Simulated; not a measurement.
Crystal: Re.

```
Re
1.0
     2.76080    0.00000    0.00000
    -1.38040    2.39092    0.00000
     0.00000    0.00000    4.45820
Re
2
Direct
  0.66667 0.33333 0.75000
  0.33333 0.66667 0.25000
```

Base run:

| Item | Value |
| --- | --- |
| Program | unnamed code |
| Functional | revPBE |
| Potentials or basis | all-electron LAPW, scalar-relativistic |
| Cutoff | 281 eV (chosen from the basis error) |
| Basis error allowed | 0.001 eV/atom |
| k mesh | 11 × 11 × 6 |
| Occupations | fermi-dirac, width 0.05 eV |
| Spin | no spin polarisation |

Its results: pressure 8.9 GPa.

**Question.** After a change of settings the same cell gave: pressure -10.0 GPa. Which change was it?
A. functional from revPBE to LDA
B. functional from revPBE to BLYP
C. functional from revPBE to RPBE
D. functional from revPBE to PBE

**Answer.** A.

LDA binds more tightly than revPBE, so the same cell stands under less pressure.

Cost: 7 timed runs behind this (inputs of 2 atoms) took 24 to 36 s of wall time each (median 32 s), on one thread of Arm Neoverse V2. Of these: PBE single point, 24 s; RPBE band structure, 33 s. This isn't a like-for-like benchmark. The hosts were shared, and the program was a development build.
